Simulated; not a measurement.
YS under strains and displacements

Computed with DFT PBEsol, scalar-relativistic, plane waves, PAW.

Cutoff 420 eV; k points 14×14×14 on the computed 2-atom cell (Γ-centred); Gaussian smearing, width 0.10 eV; no spin polarisation.

Reference cell:

```
CELL_PARAMETERS angstrom
0.00000 2.74365 2.74365
2.74365 0.00000 2.74365
2.74365 2.74365 0.00000
ATOMIC_POSITIONS crystal
Y 0.50000 0.50000 0.50000
S 0.00000 0.00000 0.00000
```

Each variant moves atoms of this cell by the vectors given, if any (Å), and then applies a symmetric strain (tensor components, Cartesian axes). The reference cell isn't relaxed at this level. Energies are per atom at zero smearing, counted from the lowest variant. Pressure is positive in compression.

1. strain (xx yy zz yz xz xy, %) 1.55 1.55 1.55 0.00 0.00 0.00
2. strain (xx yy zz yz xz xy, %) 2.61 2.61 2.61 0.00 0.00 0.00
3. strain (xx yy zz yz xz xy, %) -0.68 -0.68 -0.68 0.00 0.00 0.00

```tsv
result	ΔE (meV/atom)	P (GPa)
A	52.2	-7.81
B	23.3	-5.54
C	0.0	0.56
```

(1) Which variant gave which result?

Spin polarisation was left out, and a magnetic state may lie lower.

## Answers

(1) A is 2, B is 1, C is 3. The pressure falls as the cell grows: from the smallest volume to the largest the variants are 3, 1, 2.

Run times: 3 timed runs behind this (PBEsol single point; inputs of 2 atoms) needed 7.7 to 8.8 s of wall time each, on one thread (processor not recorded). Launch command: `dft run input.yaml --threads 1 --pin off --max-ram 1331MiB --backend cpu --events-out ev --progress --plain --runs-dir out`. The program was a development build.
